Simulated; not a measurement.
PbIBr: Quadrupolar parameters

The cell is a computed structure from the Materials Project (it need not be an observed phase).

```cif
data_PbIBr
_symmetry_space_group_name_H-M 'Pnma'
_symmetry_Int_Tables_number 62
_cell_length_a 8.9572
_cell_length_b 4.5184
_cell_length_c 10.8795
_cell_angle_alpha 90.000
_cell_angle_beta 90.000
_cell_angle_gamma 90.000
loop_
_atom_site_label
_atom_site_type_symbol
_atom_site_symmetry_multiplicity
_atom_site_Wyckoff_symbol
_atom_site_fract_x
_atom_site_fract_y
_atom_site_fract_z
Pb Pb 4 c 0.1491 0.7500 0.8459
I I 4 c 0.9986 0.2500 0.6762
Br Br 4 c 0.3431 0.7500 0.5495
```

One atom of each set is listed.

Level of theory: DFT, r2SCAN, plane waves and PAW, scalar-relativistic, 500 eV cutoff, Γ-centred 3×6×3 k-points, Fermi–Dirac smearing 0.02 eV.

V_zz is the principal component of the electric field gradient with the largest magnitude, η = (V_xx − V_yy)/V_zz and C_Q = eQV_zz/h.

127I: I = 5/2, Q = -688.2 mb; Br-79: I = 3/2, Q = 308.7 mb. Nuclear quadrupole moments: year-2017 set (Pyykkö).

Task: Which values are expected at the nuclei?

Result: 

```
site  atoms                              first shell  V_xx, V_yy, V_zz (10²¹ V/m²)     η  C_Q (MHz)
  Pb      4  4 Br at 2.97–3.66 Å, 4 I at 3.21–3.87 Å            -3.43, -3.66, 7.09  0.03          –
   I      4                      4 Pb at 3.21–3.87 Å           13.60, 13.71, -27.3  0.00        454
  Br      4                      4 Pb at 2.97–3.66 Å            -4.76, -4.79, 9.55  0.00       71.3
```

Pb has no stable isotope with a ground-state quadrupole moment in the table, so no C_Q is given.

Spin–orbit coupling is left out, which by the program's warning shifts gradients at and beside Pb by some per cent, and by up to a factor of two. With these PAW files V_zz is typically within 2 to 3 % of all-electron values, but misses above 10 % occur on I.

Run time: a run of the calculation behind this (12 atoms in its input) took 1.8 min of wall time on one thread of Arm Neoverse V2. The command was `dft run input.yaml --threads 1 --pin off --max-ram 2560MiB --backend cpu --events-out ev --progress --plain --runs-dir out`. The host was shared with other jobs. The program was a development build.
